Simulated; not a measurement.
## Ti

```xyz
3
Lattice="4.5674 0.0000 0.0000 -2.2837 3.9555 0.0000 0.0000 0.0000 2.8262" Properties=species:S:1:pos:R:3 pbc="T T T"
Ti    0.0000    0.0000    0.0000
Ti    0.0000    2.6370    1.4131
Ti    2.2837    1.3185    1.4131
```

Atoms are numbered in the order listed.

Structure from Materials Project entry mp-72 (possibly hypothetical), not relaxed further.

All numbers below come from an electronic-structure code, DFT, r2SCAN, all-electron LAPW, scalar-relativistic.

Sampling and basis: a Γ-centred 8×8×12 k mesh, Fermi–Dirac smearing of 0.08 eV, basis error target 0.5 meV/atom, no spin polarisation.

| Quantity | Value |
| --- | --- |
| Volume per atom | 17.02 Å³ |
| Pressure at this cell | -0.3 kbar |

(1) Predict this quantity. Density of states at the Fermi level (0.2 eV bin).

(2) Give the computed value. Stress xx, yy, zz (compression positive).

(3) Give the computed value. Band gap.

Results:

(1) 1.45 states/eV per cell.

(2) 0.00, 0.00, -0.08 GPa.

(3) None at this level of theory (metallic, semimetallic, or a small gap that the functional closes).

The run behind this (3 atoms in its input) needed 69 s (wall time) on one thread (processor not recorded). The program was a development build.
